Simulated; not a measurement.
Set up this calculation, as the native input.

| Quantity | Value |
| --- | --- |
| Task | relaxation of cell and atoms |
| Functional | PBE |
| Potentials or basis | built-in PAW |
| Cutoff | 420 eV (not typed: the program's choice for these potentials) |
| k mesh | 6 × 6 × 2 |
| Occupations | fermi-dirac, width 0.05 eV |
| Spin | no spin polarisation |
| Target pressure | 20 GPa |
| Target pressure (GPa) | 20 |

Crystal: InSe.

```xyz
8
Lattice="4.0473 0.0000 0.0000 -2.0237 3.5051 0.0000 0.0000 0.0000 18.0521" Properties=species:S:1:pos:R:3 pbc="T T T"
In    0.0000    2.3367    1.3971
In    0.0000    2.3367   16.6550
In    0.0000    0.0000    7.6289
In    0.0000    0.0000   10.4231
Se    0.0000    2.3367    6.3721
Se    0.0000    2.3367   11.6800
Se    2.0237    1.1684    2.6537
Se    2.0237    1.1684   15.3984
```

Measurements of this composition are mostly on another form, of space group No. 160.

The input as run:

input.yaml

```yaml
crystal:
  lattice:
    - [4.0473293151, 0.0, 0.0]
    - [-2.0236646576, 3.5050900044, 0.0]
    - [0.0, 0.0, 18.05206491]
  atoms:
    - { symbol: In, position: [0.3333333333, 0.6666666667, 0.07739049] }
    - { symbol: In, position: [0.3333333333, 0.6666666667, 0.92260951] }
    - { symbol: In, position: [0.0, 0.0, 0.42260632] }
    - { symbol: In, position: [0.0, 0.0, 0.57739368] }
    - { symbol: Se, position: [0.3333333333, 0.6666666667, 0.35298428] }
    - { symbol: Se, position: [0.3333333333, 0.6666666667, 0.64701572] }
    - { symbol: Se, position: [0.6666666667, 0.3333333333, 0.14699993] }
    - { symbol: Se, position: [0.6666666667, 0.3333333333, 0.85300007] }
hamiltonian:
  xc: pbe
  pseudopotentials: { kind: paw }
kpoints:
  mp_grid: { grid: [6, 6, 2] }
scf:
  occupations: { method: fermi_dirac, width: 0.05 }
output:
  forces: true
  stress: true
  eigenvalues: true
relax:
  f_tol: 0.01
  max_steps: 40
  cell: { stress_tol: 0.05, p_target: 20.0 }
```

Potentials or basis: built-in PAW.

Launch:

```bash
$ dft run input.yaml --threads 4 --pin off --max-ram 11264MiB --backend cpu --events-out ev --progress --plain --runs-dir out
```

It gave:

```
Relaxed volume                                         : 22.24 Å³/atom
Relaxed cell                                           : a = 3.666 Å, b = 3.666 Å, c = 15.286 Å, α = 90.00°, β = 90.00°, γ = 120.00°
Space group after relaxing (to 0.05 Å)                 : P-6m2 (No. 187)
Energy change on relaxing (the enthalpy is what falls) : +396.6 meV/atom
Ionic steps                                            : 9
Pressure after relaxing                                : 20.0 GPa
Band gap on the k mesh                                 : 0.57 eV, indirect (least direct gap 1.38 eV)
```

Caveat: the volume moved by over 15 %; the plane-wave basis is chosen anew once the cell has moved, so the energies of steps on either side of that aren't comparable; spin-orbit coupling is left out, which moves the levels of the heavy elements; this functional lacks dispersion, which binds the layers, so the pressure and a relaxed spacing across them are unreliable.

Wall time 56 s on 4 threads of Arm Neoverse V2, on a shared host, peak memory 0.64 GiB.
